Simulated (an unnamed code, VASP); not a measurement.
**Cross-check of FeSe2 between VASP and the unnamed code**

One calculation is typed for both programs; each brings its own data sets. How far apart do they land? The cell is taken from a series of runs on this material, whose earlier steps may have relaxed, scaled, displaced or heated it; both programs get it as it stands.

Main program and level: unnamed code; plane waves, with VASP 6.6.1 beside it; r2SCAN.

## Step 1: The structure

It takes space group Pa-3 (No. 205, cubic). Conventional cell: a = 5.766 Å, b = 5.766 Å, c = 5.766 Å, α = 90.00°, β = 90.00°, γ = 90.00°. Nearest to Fe lie 6 Se at 2.39 Å. Nearest to Se lie 3 Fe at 2.39 Å and 1 Se at 2.45 Å. Farther neighbours and most contacts between anions are not listed.

## Step 2: VASP: relaxation of cell and atoms, r2SCAN

The relaxed volume is the usual yardstick between codes: in a stiff, nearly cubic crystal its relative difference is about their pressure difference at one cell divided by the bulk modulus.

Lines of VASP's logs that name or quote its potential files are left out.

File INCAR:

```
SYSTEM = FeSe2
PREC = Accurate
ENCUT = 660
EDIFF = 1E-07
NELM = 120
ISMEAR = 0
SIGMA = 0.01
LREAL = .FALSE.
ALGO = Normal
METAGGA = R2SCAN
LASPH = .TRUE.
NBANDS = 52
LORBIT = 11
LWAVE = .FALSE.
LCHARG = .FALSE.
ISIF = 3
IBRION = 2
NSW = 80
EDIFFG = -0.005
GGA_COMPAT = .FALSE.
NELMIN = 4
EFERMI = MIDGAP
LMIXTAU = .TRUE.
KPAR = 2
```

File POSCAR:

```
FeSe2
1.0
    5.7663340000      0.0000000000      0.0000000000
    0.0000000000      5.7663340000      0.0000000000
    0.0000000000      0.0000000000      5.7663340000
Fe Se
4 8
Direct
    0.5000000000      0.5000000000      0.0000000000
    0.5000000000      0.0000000000      0.5000000000
    0.0000000000      0.5000000000      0.5000000000
    0.0000000000      0.0000000000      0.0000000000
    0.1227318778      0.8772681222      0.3772681222
    0.8772681222      0.3772681222      0.1227318778
    0.3772681222      0.1227318778      0.8772681222
    0.6227318778      0.6227318778      0.6227318778
    0.8772681222      0.1227318778      0.6227318778
    0.1227318778      0.6227318778      0.8772681222
    0.6227318778      0.8772681222      0.1227318778
    0.3772681222      0.3772681222      0.3772681222
```

File KPOINTS:

```
Automatic mesh
0
Gamma
6 6 6
0 0 0
```

The projector-augmented-wave data sets are Fe and Se (PBE family, release 64).

Started as:

```bash
mpirun -np 2 vasp_std
```

Numbers of over 12 decimals in the logs are rounded to 6 here.

Log:

```text
[banner, memory and clock lines left out]
running    2 mpi-ranks, on    1 nodes
 distrk:  each k-point on    1 cores,    2 groups
 distr:  one band on    1 cores,    1 groups

 POSCAR found type information on POSCAR FeSe
 POSCAR found :  2 types and      12 ions
|                                                                             |
|               ----> ADVICE to this user running VASP <----                  |
|                                                                             |
|     You enforced a specific xc type in the INCAR file but a different       |
|     [... a line on the potential file left out ...]
|     I HOPE YOU KNOW WHAT YOU ARE DOING!                                     |
|                                                                             |

 LDA part: xc-table for (None), standard interpolation
 POSCAR, INCAR and KPOINTS ok, starting setup
 FFT: planning ... GRIDC
 FFT: planning ... GRID_SOFT
 FFT: planning ... GRID
 WAVECAR not read
 entering main loop
       N       E                     dE             d eps       ncg     rms          rms(c)
DAV:   1     0.730852563966E+03    0.73085E+03   -0.39550E+04  2496   0.192E+03
DAV:   2    -0.697025765985E+02   -0.80056E+03   -0.77092E+03  2496   0.439E+02
DAV:   3    -0.184976414723E+03   -0.11527E+03   -0.10518E+03  3344   0.172E+02
DAV:   4    -0.194020936949E+03   -0.90445E+01   -0.87394E+01  3300   0.477E+01
DAV:   5    -0.194234997243E+03   -0.21406E+00   -0.21332E+00  3148   0.733E+00    0.314E+01
DAV:   6    -0.213723999749E+03   -0.19489E+02   -0.18379E+02  3312   0.152E+02    0.602E+01
DAV:   7    -0.174467146356E+03    0.39257E+02   -0.61982E+01  2984   0.130E+02    0.996E+00
DAV:   8    -0.175227234638E+03   -0.76009E+00   -0.22025E+01  3528   0.225E+01    0.659E+00
DAV:   9    -0.175145637840E+03    0.81597E-01   -0.67809E-01  3440   0.789E+00    0.236E+00
DAV:  10    -0.175114035601E+03    0.31602E-01   -0.51276E-01  3216   0.461E+00    0.730E-01
DAV:  11    -0.175242920221E+03   -0.12888E+00   -0.15757E-01  2496   0.237E+00    0.493E-01
DAV:  12    -0.175250542477E+03   -0.76223E-02   -0.25055E-02  2496   0.972E-01    0.255E-01
DAV:  13    -0.175254625123E+03   -0.40826E-02   -0.12102E-02  2828   0.597E-01    0.957E-02
DAV:  14    -0.175255133052E+03   -0.50793E-03   -0.35076E-03  2496   0.366E-01    0.268E-02
DAV:  15    -0.175255925975E+03   -0.79292E-03   -0.63797E-04  2512   0.174E-01    0.157E-02
DAV:  16    -0.175255963633E+03   -0.37658E-04   -0.55725E-05  2704   0.496E-02    0.968E-03
DAV:  17    -0.175255966647E+03   -0.30143E-05   -0.14445E-05  2496   0.322E-02    0.697E-03
DAV:  18    -0.175255973715E+03   -0.70676E-05   -0.72636E-06  2680   0.252E-02    0.281E-03
DAV:  19    -0.175255973858E+03   -0.14267E-06   -0.15189E-06  2496   0.997E-03    0.121E-03
DAV:  20    -0.175255974009E+03   -0.15188E-06   -0.14323E-07  1540   0.377E-03    0.715E-04
DAV:  21    -0.175255973958E+03    0.51100E-07   -0.45253E-08  1248   0.200E-03
   1 F= -.17525597E+03 E0= -.17525597E+03  d E =-.175256E+03
[...]
2 F= -.17525663E+03 E0= -.17525663E+03  d E =-.654283E-03
[...]
3 F= -.17525666E+03 E0= -.17525666E+03  d E =-.683352E-03
 curvature:  -0.42 expect dE=-0.172E-03 dE for cont linesearch -0.588E-07
 trial: gam= 0.23404 g(F)=  0.238E-03 g(S)=  0.173E-03 ort = 0.154E-04 (trialstep = 0.966E+00)
 search vector abs. value=  0.511E-03
 bond charge predicted
       N       E                     dE             d eps       ncg     rms          rms(c)
DAV:   1    -0.175256754023E+03   -0.96763E-04   -0.22644E-02  2900   0.770E-01    0.123E-01
DAV:   2    -0.175257206301E+03   -0.45228E-03   -0.34657E-03  3484   0.581E-01    0.158E-01
DAV:   3    -0.175256847561E+03    0.35874E-03   -0.99032E-04  3404   0.420E-01    0.462E-02
DAV:   4    -0.175256843183E+03    0.43782E-05   -0.81596E-05  3116   0.590E-02    0.242E-02
DAV:   5    -0.175256843504E+03   -0.32141E-06   -0.10413E-05  3444   0.312E-02    0.548E-03
DAV:   6    -0.175256844352E+03   -0.84744E-06   -0.24123E-06  3312   0.109E-02    0.317E-03
DAV:   7    -0.175256844589E+03   -0.23713E-06   -0.57306E-07  2192   0.510E-03    0.167E-03
DAV:   8    -0.175256845117E+03   -0.52839E-06   -0.43469E-07  2056   0.486E-03    0.103E-03
DAV:   9    -0.175256845159E+03   -0.41375E-07   -0.76164E-08  1248   0.297E-03
   4 F= -.17525685E+03 E0= -.17525685E+03  d E =-.187848E-03
 trial-energy change:   -0.000188  1 .order   -0.000181   -0.000401    0.000038
 step:   0.8885(harm=  0.8821)  dis= 0.00087  next Energy=  -175.256847 (dE=-0.189E-03)
 reached required accuracy - stopping structural energy minimisation
```

From OUTCAR (step 2):

```text
ion  position               nearest neighbor table
   1  0.500  0.500  0.000-   8 2.39  12 2.39   6 2.39  10 2.39  11 2.39   7 2.39
   2  0.500  0.000  0.500-   7 2.39  11 2.39   8 2.39   9 2.39   5 2.39  12 2.39
   3  0.000  0.500  0.500-   6 2.39  10 2.39   8 2.39   9 2.39   5 2.39  12 2.39
   4  0.000  0.000  0.000-   5 2.39   9 2.39   7 2.39   6 2.39  10 2.39  11 2.39
   5  0.123  0.877  0.377-   4 2.39   3 2.39   2 2.39   9 2.45
   6  0.877  0.377  0.123-   3 2.39   1 2.39   4 2.39  10 2.45
   7  0.377  0.123  0.877-   2 2.39   1 2.39   4 2.39  11 2.45
   8  0.623  0.623  0.623-   1 2.39   2 2.39   3 2.39  12 2.45
   9  0.877  0.123  0.623-   4 2.39   3 2.39   2 2.39   5 2.45
  10  0.123  0.623  0.877-   3 2.39   1 2.39   4 2.39   6 2.45
  11  0.623  0.877  0.123-   2 2.39   1 2.39   4 2.39   7 2.45
  12  0.377  0.377  0.377-   1 2.39   2 2.39   3 2.39   8 2.45

  LATTYP: Found a simple cubic cell.
 ALAT       =     5.7663340000

 Subroutine GETGRP returns: Found 24 space group operations
 (whereof  6 operations were pure point group operations)

The static configuration has the point symmetry S_6 .
 The point group associated with its full space group is T_h .

 Found     24 irreducible k-points:

   k-points           NKPTS =     24   k-points in BZ     NKDIM =     24   number of bands    NBANDS=     52

   dimension x,y,z NGX =    48 NGY =   48 NGZ =   48
   dimension x,y,z NGXF=    96 NGYF=   96 NGZF=   96

   ENCUT  =  660.0 eV  48.51 Ry    6.96 a.u.  12.08 12.08 12.08*2*pi/ulx,y,z

   NELECT =      80.0000    total number of electrons

 k-points in reciprocal lattice and weights: Automatic mesh
   0.00000000  0.00000000  0.00000000       0.005
   0.16666667  0.00000000  0.00000000       0.028
   0.33333333  0.00000000  0.00000000       0.028
   0.50000000  0.00000000  0.00000000       0.014
   0.16666667  0.16666667  0.00000000       0.056
   0.33333333  0.16666667  0.00000000       0.056
  -0.16666667  0.33333333  0.00000000       0.056
   0.50000000  0.16666667  0.00000000       0.028
  -0.16666667  0.50000000  0.00000000       0.028
[...]
0.50000000  0.50000000  0.33333333       0.028
   0.50000000  0.50000000  0.50000000       0.005

 average (electrostatic) potential at core
       1 -47.4452       2 -47.4452       3 -47.4452       4 -47.4452       5 -57.1525
       6 -57.1525       7 -57.1525       8 -57.1525       9 -57.1525      10 -57.1525
      11 -57.1525      12 -57.1525

 E-fermi :   6.1098

 k-point     1 :       0.0000    0.0000    0.0000
  band No.  band energies     occupation
    ...
     36       5.5089      2.00000
     37       5.7350      2.00000
     38       5.8588      2.00000
     39       5.8588      2.00000
     40       5.8588      2.00000
     41       6.3556      0.00000
     42       7.3511      0.00000
     43       7.3512      0.00000
     44       7.3512      0.00000
     45       9.0356      0.00000
    ...

 k-point     2 :       0.1667    0.0000    0.0000
  band No.  band energies     occupation
    ...
     36       5.5616      2.00000
     37       5.7680      2.00000
     38       5.7839      2.00000
     39       5.8213      2.00000
     40       5.8287      2.00000
     41       6.6531      0.00000
     42       7.3273      0.00000
     43       7.3880      0.00000
     44       7.4312      0.00000
     45       8.6472      0.00000
    ...

 k-point     3 :       0.3333    0.0000    0.0000
  band No.  band energies     occupation
    ...
     36       5.5903      2.00000
     37       5.7059      2.00000
     38       5.8152      2.00000
     39       5.8226      2.00000
     40       5.8517      2.00000
     41       7.1272      0.00000
     42       7.3466      0.00000
     43       7.5127      0.00000
     44       7.7610      0.00000
     45       8.3274      0.00000
    ...

  Total        0.0200062      0.0200062      0.0200062      0.0000000      0.0000000     -0.0000000
  in kB        0.1668128      0.1668128      0.1668128      0.0000000      0.0000000     -0.0000000
  external PRESSURE =       0.1668128 kB  Pullay stress =       0.0000000 kB

  energy-cutoff  :      660.00
  volume of cell :      192.15
      direct lattice vectors                 reciprocal lattice vectors
     5.770519815  0.000000000  0.000000000     0.173294613  0.000000000  0.000000000
     0.000000000  5.770519815  0.000000000     0.000000000  0.173294613  0.000000000
    -0.000000000  0.000000000  5.770519815     0.000000000  0.000000000  0.173294613

 POSITION                                       TOTAL-FORCE (eV/Angst)
 -----------------------------------------------------------------------------------
      2.88526      2.88526      0.00000         0.000000      0.000000      0.000000
      2.88526      5.77052      2.88526         0.000000      0.000000      0.000000
      5.77052      2.88526      2.88526         0.000000      0.000000      0.000000
      5.77052      5.77052      0.00000         0.000000      0.000000      0.000000
      0.70627      5.06425      2.17899         0.001130     -0.001130     -0.001130
      5.06425      2.17899      0.70627        -0.001130     -0.001130      0.001130
      2.17899      0.70627      5.06425        -0.001130      0.001130     -0.001130
      3.59153      3.59153      3.59153         0.001130      0.001130      0.001130
      5.06425      0.70627      3.59153        -0.001130      0.001130      0.001130
      0.70627      3.59153      5.06425         0.001130      0.001130     -0.001130
      3.59153      5.06425      0.70627         0.001130     -0.001130      0.001130
      2.17899      2.17899      2.17899        -0.001130     -0.001130     -0.001130
 -----------------------------------------------------------------------------------
    total drift:                               -0.000000     -0.000000      0.000000

  FREE ENERGIE OF THE ION-ELECTRON SYSTEM (eV)
  ---------------------------------------------------
  free  energy   TOTEN  =      -175.2568451586 eV

  energy  without entropy=     -175.2568451586  energy(sigma->0) =     -175.25684516

 reached required accuracy - stopping structural energy minimisation

 total charge
# of ion       s       p       d       tot
------------------------------------------
    1        0.392   0.542   6.442   7.376
    2        0.392   0.542   6.442   7.376
    3        0.392   0.542   6.442   7.376
    4        0.392   0.542   6.442   7.376
    5        1.465   2.338   0.093   3.897
    6        1.465   2.338   0.093   3.897
    7        1.465   2.338   0.093   3.897
    8        1.465   2.338   0.093   3.897
    9        1.465   2.338   0.093   3.897
   10        1.465   2.338   0.093   3.897
   11        1.465   2.338   0.093   3.897
   12        1.465   2.338   0.093   3.897
--------------------------------------------------
tot         13.291  20.877  26.508  60.676

[... 3 further parts left out ...]
```

CONTCAR:

```
FeSe2
   1.00000000000000
     5.7705198145015988    0.0000000000000000    0.0000000000000000
     0.0000000000000000    5.7705198145015988    0.0000000000000000
    -0.0000000000000000    0.0000000000000000    5.7705198145015988
  Fe              Se
     4     8
Direct
     0.5000000000000000    0.5000000000000000    0.0000000000000000
     0.5000000000000000    1.0000000000000000    0.5000000000000000
     1.0000000000000000    0.5000000000000000    0.5000000000000000
     1.0000000000000000    1.0000000000000000    0.0000000000000000
     0.1223919807480367    0.8776080192519633    0.3776080192519632
     0.8776080192519633    0.3776080192519632    0.1223919807480367
     0.3776080192519632    0.1223919807480367    0.8776080192519633
     0.6223919807480367    0.6223919807480367    0.6223919807480367
     0.8776080192519633    0.1223919807480367    0.6223919807480367
     0.1223919807480367    0.6223919807480367    0.8776080192519633
     0.6223919807480367    0.8776080192519633    0.1223919807480367
     0.3776080192519632    0.3776080192519632    0.3776080192519632
```

This run has no spin polarisation, so a moment on Fe, if there is one, isn't seen.

(Continued in part 2 of 2.)

[Lines on the potential files, build, host, timing and source positions are cut from VASP's logs without a mark.]

[Logs are printed without paths, hosts, clocks, repeated set-up lines and the standing remarks that a program may print on its own settings, such as how far it seeks lower states.]

[Hosts, paths, dates, database ids (printed as entryN), source tags and the programs' standing remarks are cut or masked in the printed files.]

[VASP runs that did not converge can be left out without a line of their own.]
